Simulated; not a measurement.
## CuPd: strain energy, fitted

CuPd, Pm-3m, a = 3.015 Å. The structure is a COD entry; whether it is the stable form wasn't checked. The program: PBE, PAW, 420 eV, Γ-centred 14×14×14 mesh on 2 atoms, Gaussian smearing 0.10 eV; no spin polarisation. Series: biaxial strain in the a-b plane, c and atoms relaxed; x is the strain in per cent. y is the free energy over the unstrained cell, V0 = 13.701 Å³/atom.

```
x (%) y (meV/atom)
 -3.0             ?
 -2.0          2.54
 -1.0          0.69
  0.0          0.00
  1.0          0.75
  2.0          3.03
  3.0          6.80
```

Question: Fit y = c2 x² + c3 x³ to the other rows, turn c2 into a modulus, and predict the missing energy.

Answer: Least squares on the rows shown. y = 0.6887 x² + 0.02356 x³. In eV per unit strain² c2 is 6.887; M is the biaxial modulus (E = M V0 ε²): 6.887 × 160.2 / (13.701) = 81 GPa. With a term in x⁴ added, the coefficient of x² becomes 0.7232, 5 % more, which shows how far this figure hangs on the form. At x = -3.0 the fit asked for gives 5.56 meV/atom. The run gave 5.05 meV/atom, so the fit is 0.51 meV/atom too high, 7.5 % of the span of the series, against an rms of 0.05 meV/atom on the fitted rows. The row lies outside the fitted range. With a term in x⁴ added, a fit to the same known rows predicts 5.14 meV/atom, so most of the miss is curvature that the known rows already hold.

Wall times with 2 atoms in the input, where recorded: PBE single point, 4.1 s; PBE cell relaxation (6 runs), 34 to 55 s each. They ran on one thread (processor not recorded). The times give a sense of scale, and aren't a controlled comparison. The program was a development build.
